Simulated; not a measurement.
MoS2:

```
CELL_PARAMETERS angstrom
3.16900 0.00000 0.00000
-1.58450 2.74443 0.00000
0.00000 0.00000 12.32400
ATOMIC_POSITIONS crystal
Mo 0.66667 0.33333 0.75000
Mo 0.33333 0.66667 0.25000
S 0.66667 0.33333 0.37700
S 0.33333 0.66667 0.87700
S 0.66667 0.33333 0.12300
S 0.33333 0.66667 0.62300
```

| Quantity | Value |
| --- | --- |
| Program | unnamed code |
| Task | relaxation of cell and atoms |
| Functional | PBE |
| Potentials or basis | all-electron LAPW, scalar-relativistic |
| Basis error allowed | 0.002 eV/atom |
| k mesh | 8 × 8 × 2 |
| Occupations | fermi-dirac, width 0.05 eV |
| Spin | no spin polarisation |

At the start: volume 17.86 Å³/atom.

**Question.** How do energy, volume and symmetry change on relaxing?

**Answer.** Over 11 steps the energy falls by 16.8 meV/atom and the volume is 21.50 Å³/atom (+20.4 %); space group P6_3/mmc (No. 194, to 0.05 Å).

Step by step:
| step | energy change (eV) | largest force (eV/Å) | volume (Å³) |
| --- | --- | --- | --- |
| 1 | 0.0000 | 0.0639 | 107.18 |
| 2 | -0.0416 | 0.3156 | 116.03 |
| 3 | -0.0805 | 0.0311 | 116.30 |
| 4 | -0.0898 | 0.0249 | 118.47 |
| 5 | -0.0967 | 0.0336 | 122.32 |
| 6 | -0.0982 | 0.0170 | 123.66 |
| 7 | -0.0999 | 0.0252 | 127.32 |
| 8 | -0.1000 | 0.0082 | 128.13 |
| 9 | -0.1001 | 0.0027 | 128.78 |
| 10 | -0.1001 | 0.0003 | 129.01 |
| 11 | -0.1008 | 0.0005 | 129.01 |

Final structure:
```
Mo S
1.0
     3.18564    0.00000    0.00000
    -1.59282    2.75885    0.00000
     0.00000    0.00000   14.67857
Mo S
2 4
Direct
  0.66667 0.33333 0.75000
  0.33333 0.66667 0.25000
  0.66667 0.33333 0.35645
  0.33333 0.66667 0.85645
  0.66667 0.33333 0.14355
  0.33333 0.66667 0.64355
```

Caveat: the volume moved by over 15 %; this functional lacks dispersion, which binds the layers, so the pressure and a relaxed spacing across them are unreliable, and here the layers came unbound.

Run time: the PBE cell relaxation behind this (6 atoms in its input) took 3 min of wall time on 4 threads of Intel Xeon at 2.5 GHz (Skylake/Cascade Lake), with a peak memory of 0.63 GiB. Command: `dft run input.yaml --threads 4 --pin off --max-ram 12288MiB --backend cpu --events-out ev --progress --plain --runs-dir out`. The host was shared with other jobs. The program was a development build.
